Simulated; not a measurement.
**ScPt3 (Pm-3m) under several functionals**

Plane-wave DFT with scalar-relativistic PAW potentials. The same structure was relaxed (cell and atoms, symmetry kept) in separate runs at each level. No spin polarisation.

**Question.** How do the levels PBE, PBEsol, r2SCAN compare?

**Answer.**
| level | cutoff (eV) | k mesh | V (Å³/atom) | a (Å) | B0 (GPa) |
| --- | --- | --- | --- | --- | --- |
| PBEsol | 420 | 10×10×10 | 15.425 | 3.952 | 229 |
| r2SCAN | 500 | 10×10×10 | 15.728 | 3.977 | 219 |
| PBE | 420 | 10×10×10 | 16.058 | 4.005 | 200 |

The usual order of volumes, PBEsol < PBE, holds here (15.425, 16.058 Å³/atom). As a rule PBEsol, built on the gradient expansion of slowly varying densities, lies between LDA and PBE; PBE's stronger gradient term for exchange weakens bonds. r2SCAN lies 2.1 % under PBE in volume. B0 goes from 228.7 to 200.0 GPa as the volume grows by 4.1 %; on one curve with B' = 5.1 the volume alone, B ∝ V^(−B'), would give 186.4 GPa, and the rest of the difference is the functional's own stiffness.

Spin–orbit coupling is left out, which can shift energies with elements as heavy as these.

Cost: 24 runs of about 7.2 core-minutes in all, on Arm Neoverse V1 (shared hosts).